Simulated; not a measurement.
# What DFT gives for Cr3Ga

```
Cr Ga
1.0
     4.71184    0.00000    0.00000
     0.00000    4.71184    0.00000
     0.00000    0.00000    4.71184
Cr Ga
6 2
Direct
  0.25000 0.00000 0.50000
  0.50000 0.75000 0.00000
  0.75000 0.00000 0.50000
  0.50000 0.25000 0.00000
  0.00000 0.50000 0.75000
  0.00000 0.50000 0.25000
  0.00000 0.00000 0.00000
  0.50000 0.50000 0.50000
```

Method: PBE, no spin polarisation; PAW, plane waves to 420 eV, 7×7×7 Γ-centred mesh, fermi-dirac occupations (width 0.1 eV), atoms fixed.

**Question.** Give the Bader charges.

**Answer.** Bader charges in e: Cr +0.17, Ga -0.52. In the mean Cr gives up most and Ga takes most.

**Question.** Describe some of the short contacts.

**Answer.** Cr–Cr at 2.36 Å: least valence density 0.46 e/Å³ and ELF 0.28 there. Cr–Ga at 2.63 Å: least valence density 0.28 e/Å³ and ELF 0.25 there. Both are smooth PAW fields, read partly inside the augmentation spheres.

**Question.** Metal or insulator?

**Answer.** It is a metal, with about 6.1 states/eV a cell as the mean within 0.25 eV of the Fermi level, mostly Cr d (94 %).

**Question.** Is it stable against the elements?

**Answer.** 0.01 eV an atom against the elements' usual phases (free molecules for gases, crystals otherwise, with no correction for O₂ or N₂), too near zero to call. Relaxing would lower it.

**Question.** What does the stress say?

**Answer.** The pressure is -13.9 GPa (compression positive), so with the atoms held at these fractions the cell would first shrink.

Origin: a database entry at a rescaled volume. Caveats: no spin polarisation, so a magnetic state may lie lower; atoms or cell far from equilibrium.

The run behind this (8 atoms in its input) took 49 s of wall time on one thread (processor not recorded). The program was a development build.
